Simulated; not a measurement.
AlCu3 under pressure

These are results of an electronic-structure code, DFT PBE, scalar-relativistic, plane waves, PAW, not measurements. Plane waves to 420 eV; Γ-centred k mesh 12×12×12; Fermi-Dirac smearing of 0.15 eV. No spin polarisation. Phonons by linear response, acoustic sum rule imposed.

Equilibrium structure at this level:
```cif
data_structure
_symmetry_space_group_name_H-M 'Fm-3m'
_symmetry_Int_Tables_number 225
_cell_length_a 5.8556
_cell_length_b 5.8556
_cell_length_c 5.8556
_cell_angle_alpha 90.000
_cell_angle_beta 90.000
_cell_angle_gamma 90.000
_cell_volume 200.78
loop_
_atom_site_label
_atom_site_type_symbol
_atom_site_symmetry_multiplicity
_atom_site_Wyckoff_symbol
_atom_site_fract_x
_atom_site_fract_y
_atom_site_fract_z
_atom_site_occupancy
Al1 Al 4 a 0.00000 0.00000 0.00000 1
Cu1 Cu 4 b 0.50000 0.00000 0.00000 1
Cu2 Cu 8 c 0.25000 0.75000 0.75000 1
```

In a metal, frequencies and elastic constants depend on the k mesh and the smearing, soft modes and shear constants most.

Task: The cell is relaxed again at 3 and 10 GPa. How do volume, gap and optical modes at Γ (cm⁻¹, counted from the lowest optical one; a degenerate one stands once) change?

Result:
```
          0 GPa  3 GPa  10 GPa
    V/V0  1.000  0.979   0.937
gap (eV)   0.00   0.00    0.00
  mode 1    152    161     178
  mode 4    181    191     211
  mode 7    279    291     315
```

Timing: 3 timed runs behind this (PBE phonon) took 99 s to 2 min of wall time each, on one thread of Intel Xeon at 2.7 GHz. Launch command: `dft run input.yaml --threads 1 --pin off --max-ram 3072MiB --backend cpu --events-out ev --progress --plain --runs-dir out`. The hosts were shared, so the times are rough. The program was a development build.
